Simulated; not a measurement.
The system is NbB2.

```
Nb B
1.0
     3.08600    0.00000    0.00000
    -1.54300    2.67255    0.00000
     0.00000    0.00000    3.30600
Nb B
1 2
Cartesian
  0.0000 0.0000 0.0000
  1.5430 0.8909 1.6530
  0.0000 1.7817 1.6530
```

Base run:

* Program: an electronic-structure code
* Functional: revPBE
* Potentials or basis: built-in PAW
* Cutoff: 420 eV (not typed: the program's choice for these potentials)
* k mesh: 10 × 10 × 8
* Occupations: fermi-dirac, width 0.05 eV
* Spin: no spin polarisation

Its results: band gap on the k mesh none (metal or under the smearing width); pressure 9.4 GPa.

Q: After a change of settings the same cell gave: band gap on the k mesh none (metal or under the smearing width); pressure 4.8 GPa. Which change was it?
A. functional from revPBE to PBE; occupations from fermi-dirac, width 0.05 eV to gaussian, width 0.013 eV
B. functional from revPBE to r2SCAN; cutoff from 420 eV (not typed: the program's choice for these potentials) to 500 eV (not typed: the program's choice for these potentials)
C. functional from revPBE to BLYP

A: B.

Caveats: the PAW data sets come from PBE, with cores solved anew for the run's functional, which leaves a small shift of forces and pressure.

Wall time of the runs with 3 atoms in the input: PBE single point (4 runs), 0.36 to 0.49 s each; BLYP band structure, 0.75 s; revPBE band structure, 0.81 s; r2SCAN band structure, 1.3 s. They ran on 2 threads of AMD EPYC 9R45 (Zen 5). Each time covers all that its run computed. The hosts were shared with other jobs. The program was a development build.
